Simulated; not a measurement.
## Pd: a scan of SCF settings

Pd is taken as an experimental structure (space group Fm-3m), 1 atom in the cell. Source: COD entry 1011108; it may be a high-temperature, high-pressure or metastable form.

```
CELL_PARAMETERS angstrom
0.00000 1.97900 1.97900
1.97900 0.00000 1.97900
1.97900 1.97900 0.00000
ATOMIC_POSITIONS crystal
Pd 0.00000 0.00000 0.00000
```

Numbers behind element symbols give the atom's place in this list.

Computed with DFT, PBE, PAW, plane waves, scalar-relativistic.

- Plane-wave cutoff: 420 eV
- k-point mesh: 12×12×12 (Γ-centred)
- Occupations: Fermi–Dirac smearing, 0.1 eV
- Spin: off

The starting density is a sum of atomic densities corrected by a trained network, so it is already close to self-consistency.

Command:
```sh
dft run input.yaml --threads 2 --pin off --max-ram 5120MiB --backend cpu --events-out ev --progress --plain --runs-dir out
```

Machine: 2 threads of Arm Neoverse V2, with other jobs on the host.

One run per row. The search for lower states is off throughout, and rows that name a mixer don't switch to direct minimisation unless they say so. “A, then B” is a new run with the settings A changed by B. Counts include iterations that the program adds to test a close or to solve more bands, and some failed runs stop two short of their limit.

```tsv
settings	iteration limit	outcome	wall time (s)	result against the default run
default SCF settings	default	converged in 6 iterations	0.55	reference
0 bands beyond the filled ones	80	input refused	0.04	inconsistent input (scf.n_extra_bands, scf.occupations.method): n_bands = 9 leaves no empty band above the 9 bands per channel that the deck's 18 electrons occupy, [...]
0 bands beyond the filled ones, then 12 bands beyond the filled ones	80	converged in 6 iterations	0.5	the same free energy
linear mixing, β 0.7, no preconditioner	80	not converged after 80 iterations	4.3	cycles
linear mixing, β 0.7, no preconditioner, then Kerker preconditioner added	80	converged in 7 iterations	0.44	the same free energy
linear mixing, β 0.7, no preconditioner, then mixing history raised to 8	80	converged in 5 iterations	0.44	the same free energy
linear mixing, β 0.7, no preconditioner, then a switch to direct minimisation allowed after 20 iterations, with a limit of 80	80	converged in 24 iterations	1.7	the same free energy
linear mixing, β 0.7, no preconditioner, then β lowered to 0.175	80	converged in 21 iterations	0.68	the same free energy
Anderson, β 0.8, backtracking line search	80	converged in 4 iterations	0.42	the same free energy
linear mixing, β 0.3, no preconditioner	80	converged in 12 iterations	0.52	the same free energy
fixed occupations	80	converged in 6 iterations	0.54	free energy shifted by +330 meV/atom, zero-width estimate shifted by +297 meV/atom, but the bands overlap, so whole fillings don't suit this cell, pressure 3.6 GPa against -1.7
iteration limit 10	10	converged in 6 iterations	0.44	the same free energy
MSR1 mixing, preconditioner none	80	converged in 6 iterations	0.44	the same free energy
Anderson, β 1.5, history 8	80	input refused	0.02	invalid value for `scf.mixing.beta`: must be finite and in (0, 1]; got 1.5
Anderson, β 1.5, history 8, then β lowered to 0.375	80	converged in 5 iterations	0.4	the same free energy
```

With the default settings (MSR1 mixing, preconditioner none) the run converges, with no gap on the k-mesh. At the default threshold and band count the same state takes 4 iterations at best (“Anderson, β 0.8, backtracking line search”) and 24 at worst (“linear mixing, β 0.7, no preconditioner, then a switch to direct minimisation allowed after 20 iterations, with a limit of 80”). 3 of 15 runs gave no result.
